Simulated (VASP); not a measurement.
# EuS: relaxation of cell and atoms with RPBE

EuS:

```
Eu S
1.0
     0.00000    2.97850    2.97850
     2.97850    0.00000    2.97850
     2.97850    2.97850    0.00000
Eu S
1 1
Cartesian
  0.0000 0.0000 0.0000
  2.9785 2.9785 2.9785
```

- Program: VASP 6.6.1
- Task: relaxation of cell and atoms
- Functional: RPBE
- Potentials or basis: VASP PAW PBE potentials, release 64 (Eu, S)
- Cutoff: 600 eV
- k mesh: 8 × 8 × 8
- Occupations: fermi-dirac, width 0.05 eV
- Spin: collinear spin, ferromagnetic start
- Starting moments: [7.0, 0.0] μB
- Further INCAR settings: ALGO = Normal; EDIFF = 1e-06; IBRION = 2; EDIFFG = -0.02; NSW = 40; ISIF = 3

| Property | Result |
| --- | --- |
| Relaxed volume | 26.13 Å³/atom |
| Relaxed cell | a = 4.197 Å, b = 4.197 Å, c = 4.197 Å, α = 60.00°, β = 60.00°, γ = 60.00° |
| Space group after relaxing (to 0.05 Å) | Fm-3m (No. 225) |
| Energy gained by relaxing | 0.5 meV/atom |
| Ionic steps | 2 |
| Pressure after relaxing | 0.0 GPa |
| Band gap on the k mesh | none (metal or under the smearing width) |
| Net moment | 6.99 μB per cell |
| Site moments | Eu +6.59; S -0.08 μB |
| Valence electrons inside the program's atomic spheres | Eu 14.78; S 3.77 |

The path:
```tsv
step	energy change (eV)	largest force (eV/Å)	pressure (GPa)	volume (Å³)
1	0.0000	0.0000	-0.47	52.85
2	-0.0009	0.0000	0.00	52.26
```

Final structure:
```yaml
crystal:
  lattice:
    - [0.00000, 2.96746, 2.96746]
    - [2.96746, 0.00000, 2.96746]
    - [2.96746, 2.96746, 0.00000]
  atoms:
    - { symbol: Eu, position: [0.00000, 0.00000, 0.00000] }
    - { symbol: S, position: [0.50000, 0.50000, 0.50000] }
```

Levels at points of the mesh, in eV from the Fermi level:
Spin up:
```tsv
k point	band 12	band 13	band 14	band 15	band 16	band 17	band 18	band 19
(0.00, 0.00, 0.00)	-0.29	0.03	0.03	0.03	0.89	1.06	1.06	1.06
(0.50, 0.00, 0.00)	-0.33	-0.33	-0.30	-0.28	2.94	3.24	3.67	3.67
(0.50, 0.50, 0.00)	-0.35	-0.35	-0.31	-0.12	-0.12	3.07	3.31	4.63
```
Spin down:
| k point | band 4 | band 5 | band 6 | band 7 | band 8 | band 9 | band 10 | band 11 | band 12 | band 13 |
| --- | --- | --- | --- | --- | --- | --- | --- | --- | --- | --- |
| (0.00, 0.00, 0.00) | -18.01 | -13.56 | -2.70 | -2.70 | -2.70 | 1.65 | 1.89 | 1.89 | 1.89 | 2.71 |
| (0.50, 0.00, 0.00) | -18.04 | -12.59 | -5.18 | -3.83 | -3.83 | 2.96 | 4.13 | 4.14 | 4.14 | 4.46 |
| (0.50, 0.50, 0.00) | -18.14 | -13.23 | -3.81 | -3.05 | -3.05 | -0.09 | 3.94 | 4.09 | 4.31 | 4.40 |

It took 2.6 min on 1 thread of AMD EPYC 9R45 (Zen 5) (shared host), peak memory 0.26 GiB.

Caveat: the PAW data sets were made with another functional, which shifts forces and pressure a little; spin-orbit coupling is left out, which moves the levels of the heavy elements; a cell with one magnetic atom can't hold antiferromagnetic order, which such compounds often take; without U or exact exchange the f levels are misplaced, which can close gaps and shift moments and volumes. The state reached can hang on the start; a lower one may exist.
